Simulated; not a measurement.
Ni3Pt:

```
Pt Ni
1.0
     3.62457    0.00000    0.00000
     0.00000    3.62457    0.00000
     0.00000    0.00000    3.62457
Pt Ni
1 3
Direct
  0.00000 0.00000 0.00000
  0.50000 0.50000 0.00000
  0.00000 0.50000 0.50000
  0.50000 0.00000 0.50000
```

The cell comes from a database or a generator and needn't be the stable form of this composition.

| Quantity | Value |
| --- | --- |
| Program | unnamed code |
| Task | relaxation of cell and atoms |
| Functional | PBEsol |
| Potentials or basis | built-in PAW |
| Cutoff | 420 eV (not typed: the program's choice for these potentials) |
| k mesh | 7 × 7 × 7 |
| Occupations | fermi-dirac, width 0.05 eV |
| Spin | collinear spin, ferromagnetic start |
| Starting moments | [0.0, 1.0, 1.0, 1.0] μB |

At the start: volume 11.90 Å³/atom.

**Question.** Where does the relaxation end?

**Answer.** It ends after 6 steps and the volume is 11.64 Å³/atom (-2.2 %); space group Pm-3m (No. 221, to 0.05 Å); moment 2.04 μB per cell.

The path:
| step | energy change (eV) | largest force (eV/Å) | volume (Å³) |
| --- | --- | --- | --- |
| 1 | 0.0000 | 0.0000 | 47.62 |
| 2 | -0.0166 | 0.0000 | 46.75 |
| 3 | -0.0171 | 0.0000 | 46.57 |
| 4 | -0.0167 | 0.0000 | 46.57 |
| 5 | -0.0167 | 0.0000 | 46.58 |
| 6 | -0.0167 | 0.0000 | 46.58 |

Final structure:
```yaml
crystal:
  lattice:
    - [3.59798, 0.00000, 0.00000]
    - [0.00000, 3.59798, 0.00000]
    - [0.00000, 0.00000, 3.59798]
  atoms:
    - { symbol: Pt, position: [0.00000, 0.00000, 0.00000] }
    - { symbol: Ni, position: [0.50000, 0.50000, 0.00000] }
    - { symbol: Ni, position: [0.00000, 0.50000, 0.50000] }
    - { symbol: Ni, position: [0.50000, 0.00000, 0.50000] }
```

Caveat: the plane-wave basis is chosen anew once the cell has moved, so the energies of steps on either side of that aren't comparable; the PAW data sets come from PBE, with cores solved anew for the run's functional, which leaves a small shift of forces and pressure.

Cost: the PBEsol cell relaxation behind this (4 atoms in its input) took 49 s (wall time) on 2 threads of Intel Xeon at 2.5 GHz (Skylake/Cascade Lake), with a peak memory of 0.43 GiB. Launch command: `dft run input.yaml --threads 2 --pin off --max-ram 5632MiB --backend cpu --events-out ev --progress --plain --runs-dir out`. The host was shared, so the time is rough. The program was a development build.
